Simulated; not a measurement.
Runs of the program on NiO2. Symmetry: R-3m, No. 166, trigonal system. The conventional cell has a = 2.804 Å, b = 2.804 Å, c = 20.923 Å, α = 90.00°, β = 90.00°, γ = 120.00°. Ni (site symmetry -3m) is surrounded by 6 O at 1.88 Å. O (site symmetry 3m) is surrounded by 3 Ni at 1.88 Å. The cell comes from a database or a generator and needn't be the stable form of this composition.

```tsv
task	level	potentials or basis	spin	U	cell	k mesh	cutoff (eV)	smearing	double counting	hubbard projectors	other keys	gap on the mesh (eV)	pressure (GPa)	moment (μB)	largest force (eV/Å)
atomic charges	revPBE+D3(BJ)+U	built-in PAW	collinear, ferromagnetic start	Ni d U = 6 eV	volume scaled by 0.88	11 × 11 × 11	550	methfessel-paxton 0.05 eV	fll	ortho-atomic (the default)	basis.ecutwfc = 40.4 Ry	2.27	23.0	0.00	(b)
density of states	PBEsol+U	built-in PAW	collinear, random start	Ni d U = 6 eV	volume scaled by 1.15	11 × 11 × 11	420	cold 0.1 eV	fll	atomic	accuracy = high	1.23	-15.3	0.00	1.83
projected density of states	r2SCAN+D4+U	built-in PAW earlier set	collinear, ferromagnetic start	Ni d U = 2 eV	as given	11 × 11 × 11	1080	fermi-dirac 0.01 eV	amf	atomic	-	(c)	-4.2	0.00	0.41
atomic charges	LDA+U	built-in PAW	non-collinear, ferromagnetic start, SOC	Ni d U = 7.0 eV	as given	16 × 16 × 16	420	fermi-dirac 0.15 eV	amf	ortho-atomic (the default)	kpoints.mp_grid.grid = 16 × 16 × 16; scf.algorithm = direct_min; …	2.01	(a)	0.00	0.96
single point	PBE	built-in PAW	collinear, ferromagnetic start	-	as given	11 × 11 × 11	420	fermi-dirac 0.05 eV	-	-	-	1.32	0.9	0.00	0.03
single point	PBE	built-in PAW	collinear, ferromagnetic start	-	atoms moved at random, drawn with an rms of 0.05 Å	11 × 11 × 11	420	fermi-dirac 0.05 eV	-	-	-	1.17	0.8	0.00	2.64
single point	r2SCAN+D4+U	built-in PAW	collinear, ferromagnetic start	Ni d U = 3.5 eV	as given	16 × 16 × 16	500	tetrahedron	fll (the default)	ortho-atomic	kpoints.mp_grid.grid = 16 × 16 × 16	2.08	-4.5	0.00	0.39
```

Estimate the missing entries.

(a) -8.5; (b) 2.48; (c) 2.05.

Caveats: the starting moments weren't kept; the magnetic or orbital state may not be the lowest (some runs); odd divisions of the mesh miss points on the zone boundary, where band edges often lie, so the gap on the mesh can be too wide (some runs); the PAW data sets come from PBE, with cores solved anew for the run's functional, which leaves a small shift of forces and pressure (some runs); the thresholds are loose for stress (some runs); with tetrahedron occupations forces and stress needn't match the slope of the energy (some runs).

A k mesh can miss the band edges.

Time and hardware: 7 timed runs behind this (inputs of 3 atoms) needed 16 s to 4.1 min of wall time each (median 1.8 min), on 1 to 2 threads of Intel Xeon Platinum 8559C (Emerald Rapids) or Intel Xeon at 2.3 GHz. Of these: PBE single point (2 runs), 16 s to 2.1 min each on one thread; r2SCAN+D4+U single point, 1.8 min on 2 threads. Launch command of the longest: `dft run input.yaml --threads 2 --pin off --max-ram 5120MiB --backend cpu --events-out ev --progress --plain --runs-dir out`. Each time covers all that its run computed. The hosts were shared, and the program was a development build.
